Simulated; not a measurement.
LaSi3Ir:

```xyz
5
Lattice="-2.1390 2.1390 4.9150 2.1390 -2.1390 4.9150 2.1390 2.1390 -4.9150" Properties=species:S:1:pos:R:3 pbc="T T T"
Ir    0.0000    0.0000    6.4416
La    0.0000    0.0000    0.0000
Si    0.0000    0.0000    4.0421
Si    2.1390    0.0000    2.5705
Si    0.0000    2.1390    2.5705
```

```yaml
Program: an electronic-structure code
Task: relaxation of cell and atoms
Functional: PBEsol
Potentials_or_basis: built-in PAW
Cutoff: "420 eV (not typed: the program's choice for these potentials)"
k_mesh: 9 × 9 × 9
Occupations: fermi-dirac, width 0.05 eV
Spin: no spin polarisation
```

At the start: volume 17.99 Å³/atom.

Q: How do energy, volume and symmetry change on relaxing?

A: It ends after 6 steps and the volume is 17.77 Å³/atom (-1.2 %); space group I4mm (No. 107, to 0.05 Å).

The path:
```csv
step,energy change (eV),largest force (eV/Å),volume (Å³)
1,0.0000,0.3094,89.95
2,-0.0090,0.1125,88.40
3,-0.0105,0.0307,88.77
4,-0.0107,0.0115,88.85
5,-0.0107,0.0023,88.83
6,-0.0105,0.0023,88.83
```

Final structure:
```cif
data_structure
_symmetry_space_group_name_H-M 'P 1'
_symmetry_Int_Tables_number 1
_cell_length_a 5.7554
_cell_length_b 5.7554
_cell_length_c 5.7554
_cell_angle_alpha 136.612
_cell_angle_beta 136.612
_cell_angle_gamma 63.035
_cell_volume 88.83
loop_
_atom_site_label
_atom_site_type_symbol
_atom_site_fract_x
_atom_site_fract_y
_atom_site_fract_z
_atom_site_occupancy
Ir1 Ir 0.65364 0.65364 0.00000 1
La1 La 0.99891 0.99891 0.00000 1
Si1 Si 0.41235 0.41235 0.00000 1
Si2 Si 0.26230 0.76230 0.50000 1
Si3 Si 0.76230 0.26230 0.50000 1
```

Caveat: the plane-wave basis is chosen anew once the cell has moved, so the energies of steps on either side of that aren't comparable; the PAW data sets come from PBE, with cores solved anew for the run's functional, which leaves a small shift of forces and pressure.

The PBEsol cell relaxation behind this (5 atoms in its input) took 31 s on 2 threads of Intel Xeon 6975P-C (Granite Rapids), with a peak memory of 0.56 GiB. Command: `dft run input.yaml --threads 2 --pin off --max-ram 5632MiB --backend cpu --events-out ev --progress --plain --runs-dir out`. The host was shared, so the time is rough. The program was a development build.
